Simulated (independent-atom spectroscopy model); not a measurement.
Simulated for a thin foil from relativistic binary-encounter-Bethe cross sections with tabulated yields, Coster-Kronig feeding and branching; no absorption or detector response. Only a fixed set of main lines is modelled (Kα, Kβ; from Sc Lℓ, Lη, Lα, Lβ1-4,6,15, Lγ1-3; from Gd Mα and Mβ, which are rough), and Siegbahn partners within 80 eV are merged at their weighted mean. Lines under 0.5 % are left out. Conditions: 100 keV beam, spectrum up to 20 keV.

Problem. Every element of the compound shows at least one peak. Which elements are present, and in what ratio?

| energy (keV) | relative intensity |
| --- | --- |
| 2.121 | 100.0 |
| 2.203 | 53.6 |
| 2.307 | 60.4 |
| 2.464 | 3.7 |
| 3.313 | 63.0 |
| 3.590 | 7.3 |
| 8.494 | 2.9 |
| 9.628 | 5.8 |
| 9.713 | 51.0 |
| 10.309 | 0.53 |
| 11.160 | 0.70 |
| 11.205 | 2.5 |
| 11.443 | 19.7 |
| 11.583 | 10.6 |
| 11.610 | 2.9 |
| 13.382 | 3.9 |
| 13.709 | 0.64 |
| 13.807 | 0.79 |

In this model the signal per atom, relative to the largest, is 1.00 for the peak at 2.121, 0.604 for the peak at 2.307, 0.630 for the peak at 3.313.

Solution. KAuS. Assignments: 2.121 Au Mα1,2, 2.203 Au Mβ, 2.307 S Kα1,2, 2.464 S Kβ1,3, 3.313 K Kα1,2, 3.590 K Kβ1,3, 8.494 Au Lℓ, 9.628 Au Lα2, 9.713 Au Lα1, 10.309 Au Lη, 11.160 Au Lβ6, 11.205 Au Lβ4, 11.443 Au Lβ1, 11.583 Au Lβ2,15, 11.610 Au Lβ3, 13.382 Au Lγ1, 13.709 Au Lγ2, 13.807 Au Lγ3. Intensity over signal per atom gives Au 100.0/1.00 ≈ 100, S 60.4/0.604 ≈ 100, K 63.0/0.630 ≈ 100, in the ratio 1 : 1 : 1.
